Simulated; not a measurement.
# K2Se: relaxation and set-up runs, part 2 of 3

Aim: relax K2Se, then run the references that a scan would need.

DFT PBE, scalar-relativistic, plane waves, PAW. The steps go on from the part before.

### Step 4. Clean slab, lower half held

The input, input.yaml:

```yaml
crystal:
  lattice:
    - [5.4765098157, 0.0, 0.0]
    - [0.0, 7.7449544558, 0.0]
    - [0.0, 0.0, 16.7382549078]
  atoms:
    - { symbol: K, position: [0.0, 0.75, 0.418203692] }
    - { symbol: K, position: [0.0, 0.25, 0.418203692] }
    - { symbol: Se, position: [0.5, 0.5, 0.418203692] }
    - { symbol: K, position: [0.5, 0.25, 0.581796308] }
    - { symbol: K, position: [0.5, 0.75, 0.581796308] }
    - { symbol: Se, position: [0.0, 0.0, 0.581796308] }
basis:
  ecutwfc: 420
kpoints:
  mp_grid: { grid: [5, 4, 1] }
hamiltonian:
  xc: pbe
scf:
  occupations: { method: gaussian, width: 0.05 }
output:
  forces: true
  eigenvalues: true
relax:
  adjacent_minimum: "off"
  f_tol: 0.03
  max_steps: 50
  constraints: [{ sites: [0, 1, 2] }]
efield:
  axis: 3
  dipole_correction: true
  ramp_width: 0.04
```

Launch:

```bash
$ dft run input.yaml --threads 1 --pin off --max-ram 3072MiB --backend cpu --events-out ev --progress --plain --runs-dir out
```

Log:

```text
Warning: RAYON_NUM_THREADS=1 ignored (pool sized by the plan → 1); use --threads N
Engine: dft, aarch64-unknown-linux-gnu
Pseudopotentials: kind: paw
Pseudopotential: K, paw, valence charge 9, recommended cutoff 420 eV (normal), K.paw
Pseudopotential: Se, paw, valence charge 16, recommended cutoff 420 eV (normal), Se.paw
Functional definition: PBE
  parameter kappa = 0.804
  parameter beta = 0.06672455060314922
  exchange = pbe_x(kappa = kappa, mu = beta*pi^2/3)
  correlation = pbe_c(beta = beta)
Crystal: 6 atoms, lattice volume = 709.958 Å³
Basis set: ecut = 420 eV, 13881 PW (Γ), exchange–correlation on 80×108×240 points (8 copies of the dense FFT grid, shifted against one another)
Bands: 41, of which v1, the nominal top of the filled ones, is band 34 counted from 1 (33 counted from 0)
Symmetry: 4 space group operations
k-points: 9 of 20
Non-local potential: K, projectors of the file, l = 0: 3, l = 1: 2, l = 2: 2
Non-local potential: Se, projectors of the file, l = 0: 2, l = 1: 2, l = 2: 3, l = 3: 1
PAW form: soft (Blöchl's): semilocal exchange-correlation on the pseudo side does not see the compensation charge
PAW one-centre angular grid: K, 110 points (default); XC on 64 Gauss nodes
PAW one-centre angular grid: Se, 590 points (default); XC on 64 Gauss nodes
Initial density: superposition of atomic densities (neutral atoms: chi_scale 0, normalization atom), corrected by the library's trained network
Initial wavefunctions: pseudopotential atomic-orbital guess
Functional: x = pbe(κ = 0.804, μ = 0.2195149727645171), c = pbe(β = 0.06672455060314922)
SCF iter   1: F=—  HF=-17094.573632 eV  |F-HF|=—  |Δ(HF+E_count)|=         —  Δρ=4.65e-4  dr2=4.23e-3  ethr=1.77e-3  p=0.000 e·Å  D=4.70e-14 V/Å  ΔV_dip=-0.00 eV  dr2_dipole=4.44e-8  V_vac-E_F(+/−)=3.03/3.03 eV  ⟨swp⟩=9.8  Hψ=1857  notcnv=0  defer=1
efield: sawtooth ramp at fractional position 0.9800 (placed from the atoms, in the widest stretch of the axis that holds none; the zero of the levels goes with the place), width 0.0400; the density the first Hamiltonian is built on has a dipole p = 0.000 e·Å; the dipole correction subtracts the counter field D = 4.70e-14 V/Å, which shifts the + side's vacuum level by -0.00 eV against the − side's; the planar-averaged density in the ramp window peaks in size at 1.3e-5 e/Å³
preconditioner: auto → Resta (q_TF=auto, 1.845 Å⁻¹)  ε∞=1.5  [insulator: Δε(μ)=1.700 eV  Ē_g=12.907 eV  σ=0.050 eV  W_gap=1.00  n_scr=78 (ndim 8)  ℏωp=8.8 eV  f_vac=0.655  D(μ)=0.00/eV (n_scr^D=0)  ε∞_Penn≈1.5  vacuum switching on, ρ_ref=1.2e-2 e/Å³]
SCF iter   2: F=—  HF=-17094.578498 eV  |F-HF|=—  |Δ(HF+E_count)|=   4.87e-3  Δρ=2.63e-4  dr2=9.07e-4  ethr=6.22e-6  p=-0.000 e·Å  D=-5.75e-5 V/Å  ΔV_dip=0.00 eV  dr2_dipole=1.03e-7  V_vac-E_F(+/−)=3.00/3.00 eV  ⟨swp⟩=2.1  Hψ=535  notcnv=0  defer=24
SCF iter   3: F=—  HF=-17094.579868 eV  |F-HF|=—  |Δ(HF+E_count)|=   1.37e-3  Δρ=1.12e-4  dr2=1.81e-4  ethr=1.33e-6  p=0.000 e·Å  D=3.24e-5 V/Å  ΔV_dip=-0.00 eV  dr2_dipole=3.90e-8  V_vac-E_F(+/−)=2.97/2.97 eV  ⟨swp⟩=2.0  Hψ=444  notcnv=0  defer=24
SCF iter   4: F=—  HF=-17094.580337 eV  |F-HF|=—  |Δ(HF+E_count)|=   4.69e-4  Δρ=2.24e-5  dr2=1.02e-5  ethr=2.66e-7  p=-0.000 e·Å  D=-5.25e-5 V/Å  ΔV_dip=0.00 eV  dr2_dipole=1.00e-7  V_vac-E_F(+/−)=2.95/2.95 eV  ⟨swp⟩=2.0  Hψ=443  notcnv=0  defer=24
iter 5 did not close the SCF: its close was put off for the readings that it lacked (scf_convergence_deferred on its scf_iter line)
SCF iter   5: F=-17094.580339 eV  HF=-17094.580338 eV  |F-HF|=1.67e-7  |Δ(HF+E_count)|=   1.50e-6  Δρ=1.18e-5  dr2=1.64e-6  ethr=1.50e-8  p=0.000 e·Å  D=4.17e-5 V/Å  ΔV_dip=-0.00 eV  dr2_dipole=6.26e-8  V_vac-E_F(+/−)=2.95/2.95 eV  ⟨swp⟩=2.0  Hψ=672  notcnv=0  defer=24
SCF iter   6: F=-17094.580339 eV  HF=-17094.580339 eV  |F-HF|=1.41e-7  |Δ(HF+E_count)|=   8.98e-7  Δρ=3.81e-6  dr2=2.07e-7  ethr=2.41e-9  p=-0.000 e·Å  D=-2.76e-5 V/Å  ΔV_dip=0.00 eV  dr2_dipole=2.78e-8  V_vac-E_F(+/−)=2.95/2.95 eV  ⟨swp⟩=14.8  Hψ=1553  notcnv=0
SCF 1 converged in 6 iterations: F = -17094.580339 eV  dr2 = 2.07e-7
relax step   1: F+E_penalty+E_count = -17094.58033944 eV  Δ(F+E_penalty+E_count) = +0.000e0 eV  max|allowed force component| = 3.912e-1 eV/Å  Δτ_max = 0.0000 Å  (6 SCF iters, dr2 threshold 2.25e-5 eV, accepted)
Initial density: handed on by an earlier stage of this run
Initial wavefunctions: those handed on with the density
iter 1 solved again at ethr=9.45e-5 eV; its pass at ethr=3.10e-3 eV (dr2=6.43e-2 eV) is discarded
SCF iter   1: F=—  HF=-17094.657600 eV  |F-HF|=—  |Δ(HF+E_count)|=         —  Δρ=1.29e-3  dr2=6.56e-2  ethr=9.45e-5  p=-0.000 e·Å  D=-2.75e-5 V/Å  ΔV_dip=0.00 eV  dr2_dipole=1.15e-2  V_vac-E_F(+/−)=2.94/2.94 eV  ⟨swp⟩=1.3  Hψ=1176  notcnv=0  defer=24
efield: sawtooth ramp at fractional position 0.9800 (handed on by an earlier solve), width 0.0400; the density the first Hamiltonian is built on has a dipole p = -0.000 e·Å; the dipole correction subtracts the counter field D = -2.75e-5 V/Å, which shifts the + side's vacuum level by +0.00 eV against the − side's; the planar-averaged density in the ramp window peaks in size at 2.4e-6 e/Å³
preconditioner: auto → Resta (q_TF=auto, 1.845 Å⁻¹)  ε∞=1.5  [insulator: Δε(μ)=1.755 eV  Ē_g=12.993 eV  σ=0.050 eV  W_gap=1.00  n_scr=78 (ndim 8)  ℏωp=8.8 eV  f_vac=0.658  D(μ)=0.00/eV (n_scr^D=0)  ε∞_Penn≈1.5  vacuum switching on, ρ_ref=1.2e-2 e/Å³]
SCF iter   2: F=—  HF=-17094.643439 eV  |F-HF|=—  |Δ(HF+E_count)|=   1.42e-2  Δρ=6.85e-4  dr2=9.34e-3  ethr=9.45e-5  p=0.112 e·Å  D=2.86e-2 V/Å  ΔV_dip=-0.48 eV  dr2_dipole=2.91e-3  V_vac-E_F(+/−)=2.60/3.07 eV  ⟨swp⟩=3.1  Hψ=735  notcnv=0  defer=24
SCF iter   3: F=—  HF=-17094.641418 eV  |F-HF|=—  |Δ(HF+E_count)|=   2.02e-3  Δρ=3.18e-4  dr2=1.10e-3  ethr=1.37e-5  p=0.069 e·Å  D=1.75e-2 V/Å  ΔV_dip=-0.29 eV  dr2_dipole=6.03e-5  V_vac-E_F(+/−)=2.71/3.00 eV  ⟨swp⟩=2.1  Hψ=583  notcnv=0  defer=24
SCF iter   4: F=—  HF=-17094.641548 eV  |F-HF|=—  |Δ(HF+E_count)|=   1.30e-4  Δρ=1.26e-4  dr2=1.83e-4  ethr=1.61e-6  p=0.072 e·Å  D=1.84e-2 V/Å  ΔV_dip=-0.31 eV  dr2_dipole=1.39e-6  V_vac-E_F(+/−)=2.70/3.01 eV  ⟨swp⟩=2.0  Hψ=430  notcnv=0  defer=24
SCF iter   5: F=—  HF=-17094.641595 eV  |F-HF|=—  |Δ(HF+E_count)|=   4.70e-5  Δρ=3.96e-5  dr2=1.15e-5  ethr=2.69e-7  p=0.071 e·Å  D=1.80e-2 V/Å  ΔV_dip=-0.30 eV  dr2_dipole=4.01e-8  V_vac-E_F(+/−)=2.70/3.01 eV  ⟨swp⟩=2.0  Hψ=426  notcnv=0  defer=24
iter 6 did not close the SCF: its close was put off until two iterations running show no level that it waits for move by more than its bar (scf_convergence_deferred on its scf_iter line)
SCF iter   6: F=-17094.641604 eV  HF=-17094.641604 eV  |F-HF|=1.01e-7  |Δ(HF+E_count)|=   9.14e-6  Δρ=1.19e-5  dr2=1.17e-6  ethr=1.41e-8  p=0.070 e·Å  D=1.78e-2 V/Å  ΔV_dip=-0.30 eV  dr2_dipole=5.82e-9  V_vac-E_F(+/−)=2.71/3.00 eV  ⟨swp⟩=14.9  Hψ=1745  notcnv=0
iter 7 did not close the SCF: its close was put off until two iterations running show no level that it waits for move by more than its bar (scf_convergence_deferred on its scf_iter line)
SCF iter   7: F=-17094.641604 eV  HF=-17094.641604 eV  |F-HF|=3.58e-8  |Δ(HF+E_count)|=   4.10e-7  Δρ=2.84e-6  dr2=5.75e-8  ethr=1.72e-9  p=0.070 e·Å  D=1.78e-2 V/Å  ΔV_dip=-0.30 eV  dr2_dipole=5.02e-10  V_vac-E_F(+/−)=2.71/3.00 eV  ⟨swp⟩=4.0  Hψ=1199  notcnv=0
SCF iter   8: F=-17094.641604 eV  HF=-17094.641604 eV  |F-HF|=7.04e-9  |Δ(HF+E_count)|=   4.97e-8  Δρ=7.19e-7  dr2=4.47e-9  ethr=8.46e-11  p=0.070 e·Å  D=1.78e-2 V/Å  ΔV_dip=-0.30 eV  dr2_dipole=1.09e-11  V_vac-E_F(+/−)=2.71/3.00 eV  ⟨swp⟩=1.9  Hψ=1029  notcnv=0
SCF 2 converged in 8 iterations: F = -17094.641604 eV  dr2 = 4.47e-9
relax step   2: F+E_penalty+E_count = -17094.64160448 eV  Δ(F+E_penalty+E_count) = -6.127e-2 eV  max|allowed force component| = 1.280e-1 eV/Å  Δτ_max = 0.1474 Å  (8 SCF iters, dr2 threshold 9.57e-6 eV, accepted)
SCF iter   1: F=—  HF=-17094.654946 eV  |F-HF|=—  |Δ(HF+E_count)|=         —  Δρ=9.20e-4  dr2=2.11e-2  ethr=8.13e-4  p=0.070 e·Å  D=1.78e-2 V/Å  ΔV_dip=-0.30 eV  dr2_dipole=1.81e-3  V_vac-E_F(+/−)=2.67/2.97 eV  ⟨swp⟩=4.0  Hψ=776  notcnv=0  defer=24
efield: sawtooth ramp at fractional position 0.9800 (handed on by an earlier solve), width 0.0400; the density the first Hamiltonian is built on has a dipole p = 0.070 e·Å; the dipole correction subtracts the counter field D = 1.78e-2 V/Å, which shifts the + side's vacuum level by -0.30 eV against the − side's; the planar-averaged density in the ramp window peaks in size at 3.6e-6 e/Å³
preconditioner: auto → Resta (q_TF=auto, 1.845 Å⁻¹)  ε∞=1.5  [insulator: Δε(μ)=1.772 eV  Ē_g=13.005 eV  σ=0.050 eV  W_gap=1.00  n_scr=78 (ndim 8)  ℏωp=8.8 eV  f_vac=0.664  D(μ)=0.00/eV (n_scr^D=0)  ε∞_Penn≈1.5  vacuum switching on, ρ_ref=1.2e-2 e/Å³]
SCF iter   2: F=—  HF=-17094.654282 eV  |F-HF|=—  |Δ(HF+E_count)|=   6.63e-4  Δρ=4.24e-4  dr2=2.55e-3  ethr=3.11e-5  p=0.113 e·Å  D=2.87e-2 V/Å  ΔV_dip=-0.48 eV  dr2_dipole=9.08e-4  V_vac-E_F(+/−)=2.55/3.03 eV  ⟨swp⟩=2.3  Hψ=556  notcnv=0  defer=23
SCF iter   3: F=—  HF=-17094.655075 eV  |F-HF|=—  |Δ(HF+E_count)|=   7.92e-4  Δρ=2.36e-4  dr2=6.88e-4  ethr=3.75e-6  p=0.085 e·Å  D=2.15e-2 V/Å  ΔV_dip=-0.36 eV  dr2_dipole=1.31e-5  V_vac-E_F(+/−)=2.63/2.99 eV  ⟨swp⟩=2.4  Hψ=564  notcnv=0  defer=23
SCF iter   4: F=—  HF=-17094.655683 eV  |F-HF|=—  |Δ(HF+E_count)|=   6.08e-4  Δρ=1.13e-4  dr2=1.85e-4  ethr=1.01e-6  p=0.083 e·Å  D=2.12e-2 V/Å  ΔV_dip=-0.35 eV  dr2_dipole=2.06e-6  V_vac-E_F(+/−)=2.65/3.00 eV  ⟨swp⟩=2.0  Hψ=460  notcnv=0  defer=23
SCF iter   5: F=—  HF=-17094.655769 eV  |F-HF|=—  |Δ(HF+E_count)|=   8.60e-5  Δρ=3.01e-5  dr2=1.07e-5  ethr=2.71e-7  p=0.080 e·Å  D=2.03e-2 V/Å  ΔV_dip=-0.34 eV  dr2_dipole=1.56e-9  V_vac-E_F(+/−)=2.66/3.00 eV  ⟨swp⟩=2.0  Hψ=427  notcnv=0  defer=23
SCF iter   6: F=-17094.655775 eV  HF=-17094.655775 eV  |F-HF|=3.43e-8  |Δ(HF+E_count)|=   6.27e-6  Δρ=8.79e-6  dr2=6.60e-7  ethr=1.50e-9  p=0.079 e·Å  D=2.01e-2 V/Å  ΔV_dip=-0.34 eV  dr2_dipole=3.34e-8  V_vac-E_F(+/−)=2.67/3.00 eV  ⟨swp⟩=13.0  Hψ=1932  notcnv=0
SCF 3 converged in 6 iterations: F = -17094.655775 eV  dr2 = 6.60e-7
relax step   3: F+E_penalty+E_count = -17094.65577536 eV  Δ(F+E_penalty+E_count) = -1.417e-2 eV  max|allowed force component| = 1.942e-2 eV/Å  Δτ_max = 0.0981 Å  (6 SCF iters, dr2 threshold 1.02e-6 eV, accepted)
iter 1 solved again at ethr=9.69e-10 eV; its pass at ethr=3.10e-3 eV (dr2=6.59e-7 eV) is discarded
SCF iter   1: F=—  HF=-17094.655772 eV  |F-HF|=—  |Δ(HF+E_count)|=         —  Δρ=8.78e-6  dr2=6.59e-7  ethr=9.69e-10  p=0.079 e·Å  D=2.01e-2 V/Å  ΔV_dip=-0.34 eV  dr2_dipole=3.35e-8  V_vac-E_F(+/−)=2.67/3.00 eV  ⟨swp⟩=1.0  Hψ=954  notcnv=0
efield: sawtooth ramp at fractional position 0.9800 (handed on by an earlier solve), width 0.0400; the density the first Hamiltonian is built on has a dipole p = 0.079 e·Å; the dipole correction subtracts the counter field D = 2.01e-2 V/Å, which shifts the + side's vacuum level by -0.34 eV against the − side's; the planar-averaged density in the ramp window peaks in size at 3.7e-6 e/Å³
preconditioner: auto → Resta (q_TF=auto, 1.845 Å⁻¹)  ε∞=1.5  [insulator: Δε(μ)=1.706 eV  Ē_g=12.915 eV  σ=0.050 eV  W_gap=1.00  n_scr=78 (ndim 8)  ℏωp=8.8 eV  f_vac=0.665  D(μ)=0.00/eV (n_scr^D=0)  ε∞_Penn≈1.5  vacuum switching on, ρ_ref=1.2e-2 e/Å³]
SCF iter   2: F=—  HF=-17094.655776 eV  |F-HF|=—  |Δ(HF+E_count)|=   3.26e-6  Δρ=4.50e-6  dr2=1.48e-7  ethr=9.69e-10  p=0.079 e·Å  D=2.01e-2 V/Å  ΔV_dip=-0.34 eV  dr2_dipole=4.02e-9  V_vac-E_F(+/−)=2.67/3.00 eV  ⟨swp⟩=3.0  Hψ=606  notcnv=0
SCF iter   3: F=-17094.655776 eV  HF=-17094.655776 eV  |F-HF|=3.59e-8  |Δ(HF+E_count)|=   9.80e-8  Δρ=2.25e-6  dr2=4.31e-8  ethr=1.47e-10  p=0.079 e·Å  D=2.01e-2 V/Å  ΔV_dip=-0.34 eV  dr2_dipole=9.89e-10  V_vac-E_F(+/−)=2.67/3.00 eV  ⟨swp⟩=7.2  Hψ=1267  notcnv=0
SCF 4 converged in 3 iterations: F = -17094.655776 eV  dr2 = 4.31e-8
relax step   4: F+E_penalty+E_count = -17094.65577564 eV  Δ(F+E_penalty+E_count) = -2.774e-7 eV  max|allowed force component| = 1.939e-2 eV/Å  Δτ_max = 0.0000 Å  (3 SCF iters, accepted)
SCF converged after 3 iterations
Free energy (F): -17094.655776 eV
Harris-Foulkes:  -17094.655776 eV  (|F-HF|=3.59e-8)
Internal energy: -17094.655776 eV  (E = F + TS)
E sigma→0 (E₀):  -17094.655776 eV
Fermi energy:    -0.593505 eV
Dipole field:    D = 0.020133 V/Å  (p = 0.078993 e·Å, saw-weighted, corrected)
Work function:   Φ+ = 2.6654 eV   Φ− = 3.0024 eV
Levels:          The Fermi level and band energies are counted from a zero that moves with the ramp; work functions are not
--- Per-component energies (eV) ---
  E_band       = -1608.731516
  E_kinetic    = 1252.807094
  E_local      = -23039.175638  (includes V_loc(G=0)·N_el)
  E_nonlocal   = -1140.850735
  E_hartree    = 10926.305192
  E_xc         = -749.502142
  E_vxc        = -856.405070  (∫ρ·V_xc dr)
  E_paw        = -6950.121400  (= ΣΔE_a)
  E_vpaw       = 322.168213  (= ΣTr[D̂ρ^β])
  E_aug_tail   = -0.001193  (compensation charges beyond the density's cutoff)
  E_efield     = 0.000795  (sawtooth field / dipole correction)
  E_vefield    = 0.114194  (∫n·V_field dr)
  E_ewald      = 2605.882252
  E_smearing   = -0.000000  (= −TS)
  E_closure    = 0.000000  (closes the sum)
  Σ components = -17094.655776   (vs F -17094.655776, Δ=0.00e0)
--- Forces (eV/Å), atoms counted from 1 ---
  atom   1  K      0.00000000    -0.39066841    -0.21234247
  atom   2  K      0.00000000     0.39066841    -0.21234247
  atom   3  Se     0.00000000     0.00000000     0.40571398
  atom   4  K      0.00000000     0.01336087    -0.00017019
  atom   5  K      0.00000000    -0.01336087    -0.00017019
  atom   6  Se     0.00000000     0.00000000     0.01939398
  max |Σ_I F_I| component: 8.27e-5 eV/Å
--- Band table (eV; the first three rows and the last of 9) ---
  k-point 0: bands = ["-46.5607", "-46.5589", "-46.5581", "-46.5543", "-46.5530", "-46.3913", "-46.3907", "-46.3895", "-46.3880", "-46.3879", "-31.5787", "-31.5582", "-31.4245", "-31.4082", "-15.2815", "-15.1457", "-15.1342", "-15.0698", "-15.0600", "-15.0185", "-14.9832", "-14.9532", "-14.9304", "-14.8716", "-14.8419", "-14.7973", "-11.5924", "-11.3374", "-2.0994", "-1.8777", "-1.8322", "-1.6437", "-1.5874", "-1.5064", "0.2590", "1.1490", "1.9816", "2.0985", "2.8562", "3.2145", "3.2547"]
  k-point 1: bands = ["-46.5607", "-46.5589", "-46.5581", "-46.5543", "-46.5530", "-46.3913", "-46.3907", "-46.3895", "-46.3880", "-46.3879", "-31.5769", "-31.5600", "-31.4221", "-31.4106", "-15.2586", "-15.1440", "-15.1260", "-15.0560", "-15.0495", "-15.0227", "-15.0031", "-14.9512", "-14.9389", "-14.8672", "-14.8462", "-14.8291", "-11.5851", "-11.3415", "-2.1309", "-1.9183", "-1.8289", "-1.7023", "-1.5157", "-1.5073", "0.5668", "1.2528", "2.0297", "2.2032", "2.4483", "2.8619", "3.1368"]
  k-point 2: bands = ["-46.5607", "-46.5589", "-46.5581", "-46.5543", "-46.5530", "-46.3913", "-46.3907", "-46.3895", "-46.3880", "-46.3879", "-31.5747", "-31.5623", "-31.4169", "-31.4159", "-15.2304", "-15.1546", "-15.0920", "-15.0549", "-15.0506", "-15.0282", "-15.0050", "-14.9758", "-14.9096", "-14.8832", "-14.8577", "-14.8557", "-11.5777", "-11.3459", "-2.1334", "-2.0243", "-1.8255", "-1.6525", "-1.5082", "-1.5081", "1.1488", "1.2601", "1.7843", "1.9762", "2.6403", "2.6796", "3.3005"]
  k-point 8: bands = ["-46.5607", "-46.5589", "-46.5581", "-46.5543", "-46.5530", "-46.3913", "-46.3907", "-46.3895", "-46.3880", "-46.3879", "-31.5739", "-31.5615", "-31.4173", "-31.4163", "-15.2171", "-15.1595", "-15.1275", "-15.0874", "-15.0754", "-15.0357", "-15.0006", "-14.9744", "-14.8786", "-14.8713", "-14.8629", "-14.8626", "-11.5278", "-11.3094", "-2.2110", "-2.0213", "-1.7872", "-1.6509", "-1.5198", "-1.4959", "1.6277", "1.7477", "2.2575", "2.3111", "2.6245", "2.9129", "3.1668"]
--- Relaxed structure (4 steps of the walk, 4 accepted, 0 SCFs on fresh bases) ---
  F+E_penalty+E_count = -17094.65577564 eV   max|allowed force component| = 1.939e-2 eV/Å
  atoms:
    - { symbol: K, position: [0.0, 0.7500000000000001, 0.418203692] }
    - { symbol: K, position: [0.0, 0.25, 0.418203692] }
    - { symbol: Se, position: [0.5, 0.5, 0.418203692] }
    - { symbol: K, position: [0.5, 0.23444441350536266, 0.5753418450413568] }
    - { symbol: K, position: [0.5, 0.7655555864946374, 0.5753418450413568] }
    - { symbol: Se, position: [0.0, 0.0, 0.5681739906164491] }
```

It took 1.7 min on 1 thread of Arm Neoverse V1, shared host; peak memory 0.71 GiB.

Step by step:

| step | energy from step 1 (eV/cell) | largest force component (eV/Å) |
| --- | --- | --- |
| 1 | 0.0000 | 0.3912 |
| 2 | -0.0613 | 0.1280 |
| 3 | -0.0754 | 0.0194 |
| 4 | -0.0754 | 0.0194 |

Step 1 is the start.

The cell repeats along c, and a dipole correction in the vacuum removes the field between the copies.

Atoms 1, 2, 3, counted from 1, stay fixed.

Read from this run: gap on the mesh 1.71 eV; ionisation potential 3.52 eV (top face), 3.86 eV (bottom face); electron affinity 1.81 eV (top face), 2.15 eV (bottom face); dipole along +c 0.079 e·Å per cell.

Plane-averaged electrostatic potential energy of an electron across the slab, counted from the valence-band top:

(z (Å), V (eV)): (1.12, 3.86), (1.39, 3.86), (1.67, 3.86), (1.95, 3.86), (2.23, 3.86), (2.51, 3.85), (2.79, 3.85), (3.07, 3.85), (3.35, 3.85), (3.91, 3.84), (4.18, 3.83), (4.46, 3.81), (4.74, 3.76), (5.02, 3.69), (5.30, 3.54), (5.58, 3.26), (5.86, 2.70), (6.14, 1.38), (6.42, -0.95), (6.70, -2.87), (6.97, -3.60), (7.25, -3.00), (7.53, -1.18), (7.81, 1.22), (8.09, 2.65), (8.65, 1.97), (8.93, -0.01), (9.21, -2.19), (9.49, -3.53), (9.76, -3.60), (10.04, -2.30), (10.32, 0.10), (10.60, 2.01), (10.88, 2.77), (11.16, 3.13), (11.44, 3.31), (11.72, 3.40), (12.00, 3.45), (12.27, 3.48), (12.55, 3.50), (12.83, 3.51), (13.39, 3.52), (13.67, 3.52), (13.95, 3.52), (14.23, 3.52), (14.51, 3.52), (14.79, 3.52), (15.06, 3.52), (15.34, 3.52), (15.62, 3.52)

(Part 2 of 3 ends here.)
